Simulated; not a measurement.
# TiPt: a response run at many settings, part 4 of 4

The task, for TiPt: relax the cell, tighten the relaxation for response calculations and vary one setting at a time.

DFT LDA, scalar-relativistic, plane waves, PAW. Earlier steps stand in the parts before.

## (12) Changed: at most 4 SCF cycles

Contents of input.yaml:

```yaml
crystal:
  lattice:
    - [3.1166661487, 0.0, 0.0]
    - [0.0, 3.1166661487, 0.0]
    - [0.0, 0.0, 3.1166661487]
  atoms:
    - { symbol: Ti, position: [0.5, 0.5, 0.5] }
    - { symbol: Pt, position: [0.0, 0.0, 0.0] }
basis:
  ecutwfc: 420
kpoints:
  mp_grid: { grid: [14, 14, 14] }
hamiltonian:
  xc: lda
scf:
  occupations: { method: fermi_dirac, width: 0.15 }
  max_iter: 4
output:
  forces: true
  stress: true
  eigenvalues: true
elastic:
  mode: relaxed_ion
  stencil: two_point
```

Started as:

```console
$ dft run input.yaml --threads 1 --pin off --max-ram 2560MiB --backend cpu --events-out ev --progress --plain --runs-dir out
```

Log:

```text
Warning: RAYON_NUM_THREADS=1 ignored (pool sized by the plan → 1); use --threads N
band count auto-derived: 21 (N_el = 30.0; filled up to band 15; 19 by the electrons, moments and atoms)
Engine: dft, aarch64-unknown-linux-gnu
Pseudopotentials: kind: paw
Pseudopotential: Ti, paw, valence charge 12, recommended cutoff 420 eV (normal), Ti.paw
Pseudopotential: Pt, paw, valence charge 18, recommended cutoff 420 eV (normal), Pt.paw
Functional definition: SPW92
  exchange = slater_x
  correlation = pw_c
Crystal: 2 atoms, lattice volume = 30.274 Å³
Basis set: ecut = 420 eV, 619 PW (Γ)
Bands: 21, of which v1, the nominal top of the filled ones, is band 15 counted from 1 (14 counted from 0)
Symmetry: 48 space group operations
Space group: Pm-3m (ITA 221), of the structure as read, at distance tolerance 3.1e-5 Å
k-points: 120 of 2744
Non-local potential: Ti, projectors of the file, l = 0: 3, l = 1: 2, l = 2: 3, l = 3: 1
Non-local potential: Pt, projectors of the file, l = 0: 3, l = 1: 2, l = 2: 2, l = 3: 1
PAW form: soft (Blöchl's): semilocal exchange-correlation on the pseudo side does not see the compensation charge
PAW frozen core: Ti, regenerated for the run's functional, and the local potential with it (the file was generated under x = pbe(κ = 0.804, μ = 0.2195149727645171), c = pbe(β = 0.06672455060314922))
PAW frozen core: Pt, regenerated for the run's functional, and the local potential with it (the file was generated under x = pbe(κ = 0.804, μ = 0.2195149727645171), c = pbe(β = 0.06672455060314922))
PAW one-centre angular grid: Ti, 590 points (default); XC on 64 Gauss nodes
PAW one-centre angular grid: Pt, 590 points (default); XC on 64 Gauss nodes
Initial density: superposition of atomic densities (neutral atoms: chi_scale 0, normalization atom), corrected by the library's trained network
Initial wavefunctions: pseudopotential atomic-orbital guess
Functional: x = slater, c = lda
SCF iter   1: F=—  HF=-14696.988277 eV  |F-HF|=—  |Δ(HF+E_count)|=         —  Δρ=7.63e-3  dr2=1.23e-2  ethr=1.77e-3  ⟨swp⟩=4.5  Hψ=9674  notcnv=0
preconditioner: auto → none  [metal: Δε(μ)=0.021 eV  Ē_g=6.972 eV  σ=0.150 eV  W_gap=0.03  n_scr=6 (ndim 8)  ℏωp=25.3 eV  f_vac=0.000  D(μ)=2.72/eV (n_scr^D=26)  sad-step TF]
SCF iter   2: F=—  HF=-14696.987083 eV  |F-HF|=—  |Δ(HF+E_count)|=   1.19e-3  Δρ=4.14e-3  dr2=4.36e-3  ethr=4.08e-5  ⟨swp⟩=3.0  Hψ=14365  notcnv=0
SCF iter   3: F=—  HF=-14696.986207 eV  |F-HF|=—  |Δ(HF+E_count)|=   8.77e-4  Δρ=5.09e-4  dr2=1.41e-4  ethr=1.45e-5  ⟨swp⟩=2.7  Hψ=12787  notcnv=0
SCF iter   4: F=—  HF=-14696.986193 eV  |F-HF|=—  |Δ(HF+E_count)|=   1.36e-5  Δρ=1.05e-4  dr2=2.93e-6  ethr=4.70e-7  ⟨swp⟩=2.0  Hψ=9547  notcnv=0
Error: did not converge after 4 iterations: dr2 = 2.93e-6 (threshold 1.00e-13), under the density mixer `msr1`, which `scf.mixing.algorithm: auto` chose by the deck's other keys (type `scf.mixing.algorithm: msr1` to keep it); raise `scf.max_iter`, which need not help a stalled SCF, or adjust the mixing (`scf.mixing`) or, under a smearing, its width (`scf.occupations.width`, in either direction: another width is another result); this SCF holds its density and magnetisation to the symmetry operations that it keeps, and cannot end on a state that breaks one of them: if the state sought breaks one, re-run with `crystal.symmetry.detect: false`, without `crystal.symmetry.time_reversal: true`, on a non-collinear deck whose state breaks time reversal, with `crystal.symmetry.time_reversal: false` beside it (there exact exchange or a DFT+U term alone can polarise the run; a magnetic state wants starting moments), where the deck allows it (that run may end on another state, and need not converge either); the deck sets no `scf.convergence.dr2_threshold`, so that threshold comes from the default of an `elastic:` run, which is tighter than a plain SCF's — the other mixer that `auto` picks from is left to try (`scf.mixing.algorithm: broyden`); it can need more iterations, either can converge an SCF that the other leaves open, and the two can end on different states; the input reference at `scf.mixing.algorithm` says more, and from which start to try it
```

Run time: 7.5 s. Hardware: 1 thread of Arm Neoverse N1, shared host; peak memory 0.39 GiB.

The run did not reach its result, so its numbers are not used.

## (13) The same with Berry-phase polarisation added

Edit input.yaml of step 12 so:

```diff
@@ -16,3 +16,2 @@
   occupations: { method: fermi_dirac, width: 0.15 }
-  max_iter: 4
 output:
@@ -21,2 +20,3 @@
   eigenvalues: true
+  polarization: {}
 elastic:
```

Started as:

```console
$ dft run input.yaml --threads 1 --pin off --max-ram 2560MiB --backend cpu --events-out ev --progress --plain --runs-dir out
```

Log:

```text
Error: output.polarization with scf.occupations: <smearing|tetrahedron|explicit> — the Berry phase is that of a manifold of filled bands, the same in number at every k-point — a smearing, tetrahedron or explicit fill defines no such manifold; use scf.occupations.method: fixed on an insulating deck
```

Run time: 0.03 s. Hardware: 1 thread of Arm Neoverse N1, shared host; peak memory 0.039 GiB.

The program refused the input.

## (14) Trial: strain amplitude 0.01

Edit input.yaml of step 13 so:

```diff
@@ -20,3 +20,2 @@
   eigenvalues: true
-  polarization: {}
 elastic:
@@ -24 +23,2 @@
   stencil: two_point
+  amplitude: 0.01
```

Started as:

```console
$ dft run input.yaml --threads 1 --pin off --max-ram 2560MiB --backend cpu --events-out ev --progress --plain --runs-dir out
```

Log, cut to the lines that bear on the results:

```text
Warning: RAYON_NUM_THREADS=1 ignored (pool sized by the plan → 1); use --threads N
band count auto-derived: 21 (N_el = 30.0; filled up to band 15; 19 by the electrons, moments and atoms)
[...]
Pseudopotentials: kind: paw
Pseudopotential: Ti, paw, valence charge 12, recommended cutoff 420 eV (normal), Ti.paw
Pseudopotential: Pt, paw, valence charge 18, recommended cutoff 420 eV (normal), Pt.paw
Functional definition: SPW92
[...]
     1.000e-2       1.7016      -14696.9845742       8   93465    624   relax 0 steps, max|allowed force component| 1.18e-29 eV/Å
  strain η (Voigt 23):  stress-route row diagonal C_44 = 61.11 GPa, energy-path curvature d²(F+E_count+ΔE)/dδ²/Ω₀ = 61.09 GPa
         δ    σ_23 (GPa)             F (eV)   n_scf  n_hpsi   n_pw
    -1.000e-2      -0.6111      -14696.9856153       7  151474    624   relax 0 steps, max|allowed force component| 0.00e0 eV/Å
     1.000e-2       0.6111      -14696.9856153       7  160282    624   relax 0 steps, max|allowed force component| 0.00e0 eV/Å
```

It took 94 s on 1 thread of Arm Neoverse N1, shared host; peak memory 0.6 GiB.

## (15) The same with occupations gaussian, width 1.5 eV

Edit input.yaml of step 14 so:

```diff
@@ -15,3 +15,4 @@
 scf:
-  occupations: { method: fermi_dirac, width: 0.15 }
+  occupations: { method: gaussian, width: 1.5 }
+  max_iter: 90
 output:
@@ -23,2 +24 @@
   stencil: two_point
-  amplitude: 0.01
```

Started as:

```console
$ dft run input.yaml --threads 1 --pin off --max-ram 2560MiB --backend cpu --events-out ev --progress --plain --runs-dir out
```

Log, cut to the lines that bear on the results:

```text
[...]
SCF converged after 9 iterations
Free energy (F): -14698.177786 eV
[...]
E sigma→0 (E₀):  -14697.068289 eV
Entropy (-TS):   -2.218995 eV (-1109.497 meV/atom)
Fermi energy:    19.530898 eV
[...]
--- Forces (eV/Å), atoms counted from 1 ---
  atom   1  Ti    -0.00000000     0.00000000     0.00000000
  atom   2  Pt    -0.00000000    -0.00000000    -0.00000000
[...]
--- Stress (GPa, compression-positive) ---
[...]
  strain η (Voigt 23):  stress-route row diagonal C_44 = 93.55 GPa, energy-path curvature d²(F+E_count+ΔE)/dδ²/Ω₀ = 95.63 GPa
         δ    σ_23 (GPa)             F (eV)   n_scf  n_hpsi   n_pw
    -2.000e-3      -0.1871      -14698.1777501       6  138786    624   relax 0 steps, max|allowed force component| 1.18e-29 eV/Å
     2.000e-3       0.1871      -14698.1777501       4  113465    624   relax 0 steps, max|allowed force component| 3.94e-31 eV/Å
```

Wall time 83 s (1 thread of Arm Neoverse N1, shared host); peak memory 0.6 GiB.

## (16) What each setting did

The elastic coefficients (GPa), the largest shift from the reference and the CPU time:

| setting | C11 | C12 | C44 | largest shift (GPa) | CPU time |
| --- | --- | --- | --- | --- | --- |
| reference settings | 172.4 | 234.6 | 61.0 | 0 | 84 s |
| occupations cold, width 0.3 eV | 193.4 | 225.2 | 56.8 | 21.1 | 78 s |
| k mesh 1×1×1 | 92.3 | 141.8 | -47.6 | 108.6 | 2.5 s |
| cutoff 600 eV | 172.3 | 234.5 | 61.0 | 0.1 | 2.3 min |
| mixing β = 1.5 | refused | – | – | – | 0.03 s |
| at most 4 SCF cycles | not converged | – | – | – | 7.5 s |
| Berry-phase polarisation added | refused | – | – | – | 0.03 s |
| strain amplitude 0.01 | 171.9 | 234.8 | 61.1 | 0.4 | 94 s |
| occupations gaussian, width 1.5 eV | 189.9 | 222.1 | 93.5 | 32.5 | 84 s |

## (17) Outcome

What follows sums up all 4 parts. Changes of volume or cell count from the first structure of part 1.

| quantity | value |
| --- | --- |
| relaxed cell | a = 3.117 Å, b = 3.117 Å, c = 3.117 Å, α = 90.00°, β = 90.00°, γ = 90.00° |
| space group (0.01 Å) | Pm-3m (No. 221) |
| volume | 15.14 Å³/atom |
| formation energy (elements from runs with the same settings, not shown) | -0.80 eV/atom |
| C11, C12, C44 (relaxed-ion) | 172, 235, 61 GPa |
| settings tried | 8 |
| without a result | 3 |
| largest shift | 108.6 GPa (k mesh 1×1×1) |
| step 5, run with xc_grid 3 (against step 4) | 0.0 meV/atom |

**Reading.** The relaxed volume is 6.9 % smaller than at the start. 3 runs did not end normally (not converged, refused), so the aim is met only in part. A negative eigenvalue (-62.2 GPa) of the relaxed-ion tensor marks a strain that the crystal does not resist. Largest effect: k mesh 1×1×1 (108.6 GPa). Finer settings test the reference itself: cutoff 600 eV shifts it by 0.1 GPa. No result came from: mixing β = 1.5 (refused); at most 4 SCF cycles (not converged); Berry-phase polarisation added (refused). Spin-orbit coupling is left out for Pt. For a metal these values are sensitive to the k mesh.
